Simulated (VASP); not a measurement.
# BeSe (F-43m) in VASP: a series of runs

The runs below take BeSe through single point, relaxation of cell and atoms, with LDA.

Everything below comes from runs of VASP 6.6.1. Logs are shortened: lines on timing, memory, paths and dates and some standing lists are left out, and cuts for length are marked.

## Step 1: The cell of the first run

The structure is cubic, space group F-43m (No. 216). The conventional cell has a = 5.082 Å, b = 5.082 Å, c = 5.082 Å, α = 90.00°, β = 90.00°, γ = 90.00°. Within 2.9 Å of Be (site symmetry -43m) lie 4 Se at 2.20 Å. Within 2.9 Å of Se (site symmetry -43m) lie 4 Be at 2.20 Å.

## Step 2: Single point, LDA

INCAR

```
SYSTEM = BeSe
  PREC = Accurate
  ENCUT = 520
  EDIFF = 1E-6
  ISMEAR = -1
  SIGMA = 0.01
  LREAL = .False.
  LASPH = .True.
  NELM = 100
  ALGO = Normal
  ISIF = 2
  LWAVE = .False.
  LCHARG = .False.
  GGA = CA
  NBANDS = 11
```

KPOINTS

```
regular mesh
0
Gamma
  9 9 9
  0 0 0
```

POSCAR

```
BeSe
1.0
    0.0000000000      2.5407805059      2.5407805059
    2.5407805059      0.0000000000      2.5407805059
    2.5407805059      2.5407805059      0.0000000000
Be Se
1 1
Direct
    0.0000000000      0.0000000000      0.0000000000
    0.7500000000      0.7500000000      0.7500000000
```

Potentials or basis: VASP PAW LDA potentials, release 64 (Be, Se).

Command:

```bash
> cat potpaw_LDA.64/Be/POTCAR potpaw_LDA.64/Se/POTCAR > POTCAR
> mpirun -np 1 vasp_std > vasp.out
```

OUTCAR:

```text
SYSTEM = BeSe
   PREC = Accurate
   ENCUT = 520
   EDIFF = 1E-6
   ISMEAR = -1
   LREAL = .False.
   LASPH = .True.
   NELM = 100
   ISIF = 2
   GGA = CA

 ion  position               nearest neighbor table
   1  0.000  0.000  0.000-   2 2.20   2 2.20   2 2.20   2 2.20
   2  0.750  0.750  0.750-   1 2.20   1 2.20   1 2.20   1 2.20

  LATTYP: Found a face centered cubic cell.
 ALAT       =     5.0815610118

  Lattice vectors:

 A1 = (   0.0000000000,   2.5407805059,   2.5407805059)
 A2 = (   2.5407805059,   0.0000000000,   2.5407805059)
 A3 = (   2.5407805059,   2.5407805059,   0.0000000000)

Analysis of symmetry for initial positions (statically):
=====================================================================
 Subroutine PRICEL returns:
 Original cell was already a primitive cell.

 Routine SETGRP: Setting up the symmetry group for a
 face centered cubic supercell.

 Subroutine GETGRP returns: Found 24 space group operations
 (whereof 24 operations were pure point group operations)
 out of a pool of 48 trial point group operations.

The static configuration has the point symmetry T_d .

Analysis of symmetry for dynamics (positions and initial velocities):
=====================================================================
 Subroutine PRICEL returns:
 Original cell was already a primitive cell.

 Routine SETGRP: Setting up the symmetry group for a
 face centered cubic supercell.

 Subroutine GETGRP returns: Found 24 space group operations
 (whereof 24 operations were pure point group operations)
 out of a pool of 48 trial point group operations.

The dynamic configuration has the point symmetry T_d .

 Subroutine INISYM returns: Found 24 space group operations
 (whereof 24 operations are pure point group operations),
 and found     1 'primitive' translations

----------------------------------------------------------------------------------------

                                     Primitive cell

  volume of cell :      32.8044

  direct lattice vectors                    reciprocal lattice vectors
     0.000000000  2.540780506  2.540780506    -0.196789923  0.196789923  0.196789923
     2.540780506  0.000000000  2.540780506     0.196789923 -0.196789923  0.196789923
     2.540780506  2.540780506  0.000000000     0.196789923  0.196789923 -0.196789923

  length of vectors
     3.593206250  3.593206250  3.593206250     0.340850145  0.340850145  0.340850145

  position of ions in fractional coordinates (direct lattice)
     0.000000000  0.000000000  0.000000000
     0.750000000  0.750000000  0.750000000

  ion indices of the primitive-cell ions
   primitive index   ion index
                 1           1
                 2           2

----------------------------------------------------------------------------------------

 KPOINTS: regular mesh

Automatic generation of k-mesh.
 Grid dimensions read from file:
 generate k-points for:    9    9    9

 Generating k-lattice:

  Cartesian coordinates                     Fractional coordinates (reciprocal lattice)
    -0.021865547  0.021865547  0.021865547     0.111111111  0.000000000  0.000000000
     0.021865547 -0.021865547  0.021865547     0.000000000  0.111111111  0.000000000
     0.021865547  0.021865547 -0.021865547     0.000000000  0.000000000  0.111111111

  Length of vectors
     0.037872238  0.037872238  0.037872238

  Shift w.r.t. Gamma in fractional coordinates (k-lattice)
     0.000000000  0.000000000  0.000000000

 Subroutine IBZKPT returns following result:
 ===========================================

 Found     35 irreducible k-points:

 Following reciprocal coordinates:
            Coordinates               Weight
  0.000000  0.000000  0.000000      1.000000
  0.111111  0.000000  0.000000      8.000000
  0.222222  0.000000  0.000000      8.000000
  0.333333  0.000000  0.000000      8.000000
  0.444444  0.000000  0.000000      8.000000
  0.111111  0.111111  0.000000      6.000000
[... 16 lines left out ...]
 -0.333333  0.333333  0.000000     12.000000
  0.444444  0.444444  0.000000      6.000000
 [... further k-points ...]
   k-points           NKPTS =     35   k-points in BZ     NKDIM =     35   number of bands    NBANDS=     11
   number of dos      NEDOS =    301   number of ions     NIONS =      2
   total plane-waves  NPLWV =  21952
   dimension x,y,z NGX =    28 NGY =   28 NGZ =   28
   dimension x,y,z NGXF=    56 NGYF=   56 NGZF=   56
   ions per type =               1   1
   NGX,Y,Z   is equivalent  to a cutoff of  12.95, 12.95, 12.95 a.u.
   NGXF,Y,Z  is equivalent  to a cutoff of  25.91, 25.91, 25.91 a.u.
 SYSTEM =  BeSe
   PREC   = accura    normal or accurate (medium, high low for compatibility)
   ISTART =      0    job   : 0-new  1-cont  2-samecut
   ICHARG =      2    charge: 1-file 2-atom 10-const
   ISPIN  =      1    spin polarized calculation?
   LNONCOLLINEAR =      F non collinear calculations
   LSORBIT =      F    spin-orbit coupling
   LASPH  =      T    aspherical Exc in radial PAW
   ENCUT  =  520.0 eV  38.22 Ry    6.18 a.u.   6.68  6.68  6.68*2*pi/ulx,y,z
   NELM   =    100;   NELMIN=  2; NELMDL= -5     # of ELM steps
   EDIFF  = 0.1E-05   stopping-criterion for ELM
   LREAL  =      F    real-space projection
   EDIFFG = 0.1E-04   stopping-criterion for IOM
   NSW    =      0    number of steps for IOM
   IBRION =     -1    ionic relax: 0-MD 1-quasi-New 2-CG
   NFREE  =      0    steps in history (QN), initial steepest desc. (CG)
   ISIF   =      2    stress and relaxation
   ISYM   =      2    0-nonsym 1-usesym 2-fastsym
   POTIM  = 0.5000    time-step for ionic-motion
   TEBEG  =    0.0;   TEEND  =   0.0 temperature during run
   PSTRESS=    0.0 pullay stress
   NELECT =       8.0000    total number of electrons
   NUPDOWN=      -1.0000    fix difference up-down
   EMIN   =  10.00;   EMAX   =-10.00  energy-range for DOS
   EFERMI =   0.00;   METHOD = LEGACY
   ISMEAR =    -1;   SIGMA  =   0.01  broadening in eV -4-tet -1-fermi 0-gaus
   EFERMI_NEDOS =   21; number of points for ismear=-14 and -15
   IALGO  =     38    algorithm
   IMIX   =      4    mixing-type and parameters
     AMIX     =   0.40;   BMIX     =  1.00
     AMIX_MAG =   1.60;   BMIX_MAG =  1.00
  volume/ion in A,a.u.               =      16.40       110.69
  Fermi-wavevector in a.u.,A,eV,Ry     =   1.022809  1.932828 14.233562  1.046137
  Thomas-Fermi vector in A             =   2.156508
   LORBIT       =      0    0 simple, 1 ext, 2 COOP (PROOUT), +10 PAW based schemes
   GGA     = CA    functional components
   LHFCALC =     F    Hartree Fock is set to
   AEXX    =    0.0000 exact exchange contribution
   IVDW    =     0    specifies the selected vdW correction
   LEPSILON=     F    determine dielectric tensor
   LRPA    =     F    only Hartree local field effects (RPA)
 non-spin polarized calculation
  energy-cutoff  :      520.00
  volume of cell :       32.80
 maximum number of plane-waves:       899
   NGX = 13   NGY = 13   NGZ = 13

 number of electron       7.9999999 magnetization

 Free energy of the ion-electron system (eV)
  ---------------------------------------------------
  ext. energy  EPLUGINS =         0.00000000
  ---------------------------------------------------
  free energy    TOTEN  =       -10.01033310 eV

  energy without entropy =      -10.01033310  energy(sigma->0) =      -10.01033310

 E-fermi :   3.9214     XC(G=0):  -9.8128

 val. band max:        3.6782278547   @ k =   0.0000   0.0000   0.0000
 cond. band min:       6.1538882192   @ k =   0.4444   0.4444   0.0000
 fundamental gap:      2.4756603646
 Fermi energy:         3.9213850244

 k-point     1 :       0.0000    0.0000    0.0000
  band No.  band energies     occupation
      1     -10.3769      2.00000
      2       3.6782      2.00000
      3       3.6782      2.00000
      4       3.6782      2.00000
      5       8.1431      0.00000
      6       8.6117      0.00000
      7       8.6117      0.00000
      8       8.6117      0.00000
      9      15.7312      0.00000
     10      16.3383      0.00000
     11      16.3383      0.00000

 k-point     2 :       0.1111    0.0000    0.0000
  band No.  band energies     occupation
      1     -10.2487      2.00000
      2       2.5393      2.00000
      3       3.4949      2.00000
      4       3.4949      2.00000
      5       8.2468      0.00000
      6       8.9106      0.00000
      7       8.9106      0.00000
      8       9.6757      0.00000
      9      15.4334      0.00000
     10      15.4334      0.00000
     11      15.8200      0.00000

 k-point     3 :       0.2222    0.0000    0.0000
  band No.  band energies     occupation
      1      -9.8900      2.00000
      2       0.5951      2.00000
      3       3.1105      2.00000
      4       3.1105      2.00000
      5       8.1951      0.00000
      6       9.4471      0.00000
      7       9.4471      0.00000
      8      11.6744      0.00000
      9      14.9086      0.00000
     10      14.9086      0.00000
     11      15.6985      0.00000

 k-point     4 :       0.3333    0.0000    0.0000
  band No.  band energies     occupation
      1      -9.3995      2.00000
      2      -1.1132      2.00000
      3       2.7614      2.00000
      4       2.7614      2.00000
      5       8.1214      0.00000
      6       9.6499      0.00000
      7       9.6499      0.00000
      8      13.1420      0.00000
      9      15.6882      0.00000
     10      15.6882      0.00000
     11      15.8183      0.00000
[... 239 lines left out ...]
 k-point    22 :      -0.4444    0.3333    0.0000
  band No.  band energies     occupation
      1      -8.5167      2.00000
      2      -1.2835      2.00000
      3      -0.1705      2.00000
      4       1.2897      2.00000
      5       7.2021      0.00000
      6      10.0005      0.00000
      7      13.4458      0.00000
      8      13.4610      0.00000
      9      15.8458      0.00000
     10      17.5099      0.00000
     11      19.4571      0.00000

 k-point    23 :      -0.3333    0.3333    0.0000
  band No.  band energies     occupation
      1      -8.5608      2.00000
      2      -1.1196      2.00000
      3      -0.6250      2.00000
      4       1.6636      2.00000
      5       7.7278      0.00000
      6      12.2293      0.00000
      7      12.4843      0.00000
      8      13.0260      0.00000
      9      13.7214      0.00000
     10      15.6336      0.00000
     11      20.1673      0.00000

 k-point    24 :       0.4444    0.4444    0.0000
  band No.  band energies     occupation
      1      -8.5373      2.00000
      2      -1.4443      2.00000
      3       0.9290      2.00000
      4       0.9290      2.00000
      5       6.1539      0.00000
      6       7.8754      0.00000
      7      15.1752      0.00000
      8      15.1752      0.00000
      9      17.8552      0.00000
     10      18.9817      0.00000
     11      20.2329      0.00000

 [... further k-points ...]
[... 5 lines left out ...]
  --------------------------------------------------------------------------------------
  -------------------------------------------------------------------------------------
  Total        0.0581058      0.0581058      0.0581058     -0.0000000     -0.0000000      0.0000000
  in kB        2.8379081      2.8379081      2.8379081     -0.0000000     -0.0000000      0.0000000
  external PRESSURE =       2.8379081 kB  Pullay stress =       0.0000000 kB

 VOLUME and BASIS-vectors are now :
 -----------------------------------------------------------------------------
  energy-cutoff  :      520.00
  volume of cell :       32.80
      direct lattice vectors                 reciprocal lattice vectors
     0.000000000  2.540780506  2.540780506    -0.196789923  0.196789923  0.196789923
     2.540780506  0.000000000  2.540780506     0.196789923 -0.196789923  0.196789923
     2.540780506  2.540780506  0.000000000     0.196789923  0.196789923 -0.196789923

 POSITION                                       TOTAL-FORCE (eV/Angst)
 -----------------------------------------------------------------------------------
      0.00000      0.00000      0.00000         0.000000      0.000000      0.000000
      3.81117      3.81117      3.81117        -0.000000     -0.000000     -0.000000
 -----------------------------------------------------------------------------------
    total drift:                                0.000000      0.000000      0.000000

  FREE ENERGIE OF THE ION-ELECTRON SYSTEM (eV)
  ---------------------------------------------------
  free  energy   TOTEN  =       -10.0103331024 eV

  energy  without entropy=      -10.0103331024  energy(sigma->0) =      -10.01033310
```

It took 10 s on 1 thread of Intel Xeon 8259CL, shared host; peak memory 0.14 GiB.

What came out:

| Quantity | Value |
| --- | --- |
| Free energy | -10.0103 eV |
| Pressure | 0.3 GPa |
| Band gap on the k mesh | 2.48 eV (least direct gap 4.46 eV) |

Levels at points of the mesh, in eV from the valence-band top:
```csv
k point,band 1,band 2,band 3,band 4,band 5,band 6,band 7,band 8
"(0.00, 0.00, 0.00)",-14.06,0.00,0.00,0.00,4.46,4.93,4.93,4.93
```

Caveat: an odd mesh through Γ misses points on the zone boundary, where band edges can lie.

## Step 3: Relaxation of cell and atoms, LDA

This run uses another cell than the first one, of 17.25 Å³/atom.

INCAR

```
ALGO = Normal
EDIFF = 1E-6
EDIFFG = -0.01
ENCUT = 600
GGA = CA
IBRION = 2
ISIF = 3
ISMEAR = -1
LASPH = T
LCHARG = F
LREAL = F
LWAVE = F
NELM = 100
NSW = 80
PREC = Accurate
SIGMA = 0.01
```

KPOINTS

```
k-points
0
Gamma
  9 9 9
```

POSCAR

```
BeSe
1.0
    0.0000000000      2.5839687000      2.5839687000
    2.5839687000      0.0000000000      2.5839687000
    2.5839687000      2.5839687000      0.0000000000
Be Se
1 1
Direct
    0.0000000000      0.0000000000      0.0000000000
    0.7500000000      0.7500000000      0.7500000000
```

Potentials or basis: VASP PAW LDA potentials, release 64 (Be, Se).

Command:

```bash
> cat potpaw_LDA.64/Be/POTCAR potpaw_LDA.64/Se/POTCAR > POTCAR
> mpirun -np 1 vasp_std > vasp.out
```

It took 26 s on 1 thread of Intel Xeon 8259CL, shared host; peak memory 0.16 GiB.

Results (log left out):

```yaml
Free_energy: -10.0106 eV
Relaxed_volume: 16.46 Å³/atom
Relaxed_cell: a = 3.597 Å, b = 3.597 Å, c = 3.597 Å, α = 60.00°, β = 60.00°, γ = 60.00°
Space_group_after_relaxing_to_0.1_Å: F-43m (No. 216)
Energy_gained_by_relaxing: 9.3 meV/atom
Ionic_steps: 3
Pressure_after_relaxing: 0.0 GPa
Band_gap_on_the_k_mesh: 2.48 eV (least direct gap 4.44 eV)
```

The path:
```
step  energy change (eV)  largest force (eV/Å)  pressure (GPa)  volume (Å³)
   1              0.0000                0.0000           -3.60        34.51
   2             -0.0177                0.0000            0.82        32.61
   3             -0.0185                0.0000            0.00        32.92
```

Final structure:
```cif
data_structure
_symmetry_space_group_name_H-M 'P 1'
_symmetry_Int_Tables_number 1
_cell_length_a 3.5973
_cell_length_b 3.5973
_cell_length_c 3.5973
_cell_angle_alpha 60.000
_cell_angle_beta 60.000
_cell_angle_gamma 60.000
_cell_volume 32.92
loop_
_atom_site_label
_atom_site_type_symbol
_atom_site_fract_x
_atom_site_fract_y
_atom_site_fract_z
_atom_site_occupancy
Be1 Be 0.00000 0.00000 0.00000 1
Se1 Se 0.75000 0.75000 0.75000 1
```

Levels at points of the mesh, in eV from the valence-band top:
```csv
k point,band 2,band 3,band 4,band 5,band 6,band 7
"(0.00, 0.00, 0.00)",0.00,0.00,0.00,4.44,4.93,4.93
```

Caveat: an odd mesh through Γ misses points on the zone boundary, where band edges can lie.
